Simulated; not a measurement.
**CsAu under changes of volume**

One of the cells (38.600 Å³/atom); the others are scaled copies at fixed shape and fractional positions:

```xyz
2
Lattice="4.2580 0.0000 0.0000 0.0000 4.2580 0.0000 0.0000 0.0000 4.2580" Properties=species:S:1:pos:R:3 pbc="T T T"
Au    0.0000    0.0000    0.0000
Cs    2.1290    2.1290    2.1290
```

| Quantity | Value |
| --- | --- |
| Program | unnamed code |
| Functional | HSE06 |
| Potentials or basis | built-in PAW |
| Cutoff | 420 eV (not typed: the program's choice for these potentials) |
| k mesh | 4 × 4 × 4 |
| Occupations | fermi-dirac, width 0.05 eV |
| Spin | no spin polarisation |

```csv
volume (Å³/atom),energy over the lowest point (meV/atom),pressure (GPa),gap on the mesh (eV)
36.284,?,?,?
37.056,24.22,1.8,1.10
37.828,16.43,1.4,1.13
38.600,10.23,1.1,1.16
39.372,5.58,0.8,1.19
40.144,2.20,0.6,1.22
40.916,0.00,0.3,1.25
```

Task: What does the run at 36.284 Å³/atom give?

Result: Energy over the lowest point 33.81 meV/atom; pressure 2.2 GPa; gap on the mesh 1.07 eV.

Worked out: A Birch-Murnaghan fit of order 3 (a polynomial in V^(-2/3)) to the other rows has no minimum within the range. It gives 33.89 meV/atom at 36.284 Å³/atom, against the run's 33.81, and -dE/dV = 2.2 GPa, against 2.2. A straight line through the other rows of the gap, of slope 1.51 eV per unit of ln V, extrapolates to 1.07 eV, against the run's 1.07.

Energies are extrapolated to zero smearing.

Caveats: spin-orbit coupling is left out, which moves the levels of the heavy elements; the PAW data sets come from PBE, with cores solved anew for the run's functional, which leaves a small shift of forces and pressure; the thresholds are loose for stress.

A mesh can miss the band edges.

Run times: 7 timed runs behind this (HSE06 single point; inputs of 2 atoms) took 9.1 to 14 s of wall time each (median 12 s), on one NVIDIA H100 GPU, with 2 threads of AMD EPYC 7R13 (Zen 3). The hosts were shared, so the times are rough. The program was a development build.
